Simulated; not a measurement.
# Sb (Antimony): a single-point run

The task is a single-point run on Sb (Antimony).

Method: DFT, LDA, all-electron LAPW, scalar-relativistic; levels and slopes on a fine mesh, independent-particle optical spectra.

**1. The structure to begin with**

It takes space group Im-3m (No. 229, cubic). Conventional cell: a = 3.709 Å, b = 3.709 Å, c = 3.709 Å, α = 90.00°, β = 90.00°, γ = 90.00°. Around Sb (site symmetry m-3m) lie 8 Sb at 3.21 Å.

Structure file:

```
Sb
1.0
    -1.85430    1.85430    1.85430
     1.85430   -1.85430    1.85430
     1.85430    1.85430   -1.85430
Sb
1
Direct
  0.00000 0.00000 0.00000
```

**2. The run**

The input, input.yaml:

```yaml
crystal:
  lattice:
    - [-1.85429870265, 1.85429870265, 1.85429870265]
    - [1.85429870265, -1.85429870265, 1.85429870265]
    - [1.85429870265, 1.85429870265, -1.85429870265]
  atoms:
    - { symbol: Sb, position: [0.0, 0.0, 0.0] }
kpoints:
  mp_grid: { grid: [1, 1, 1] }
scf:
  occupations: { method: fermi_dirac, width: 0.1 }
  max_iter: 50
hamiltonian:
  xc: lda
  pseudopotentials: { kind: all_electron, lapw: { basis_error: 0.001 } }
output:
  forces: true
  stress: true
  eigenvalues: true
  eigenstates:
    nscf_kmesh: { grid: [24, 24, 24] }
    de_dk: true
    e_range: [-14, 14]
  optics:
    e_range: [0, 30]
    de: 0.2
    sigma: 0.25
    bands: { spectra_wanted_up_to: 30 }
    nscf_kmesh: { grid: [24, 24, 24] }
    drude_damping: 0.05
checkpoint:
  write: ck
  write_wavefunctions: false
```

On the command line:

```sh
$ dft run input.yaml --threads 1 --pin off --max-ram 3072MiB --backend cpu --events-out ev --progress --plain --runs-dir out
```

**Question.** How will this run end, and is anything wrong with its input?

The program finished normally, with warnings (optics on partly filled bands). It gives a pressure of 134 GPa, which is large; a structure far from rest gives such values too, whatever the setting.

In the input, kpoints.mp_grid.grid is [1, 1, 1]. The zone is sampled at a single point, which suits only large cells or molecules.

Run again and compare: set kpoints.mp_grid.grid to [16, 16, 16].

Run times: of two timed runs behind this, the shorter took 59 s of wall time and the longer 62 s, on one thread of Intel Xeon 6975P-C (Granite Rapids). For example: LDA band structure, 62 s. The hosts were shared, so the times are rough. The program was a development build.
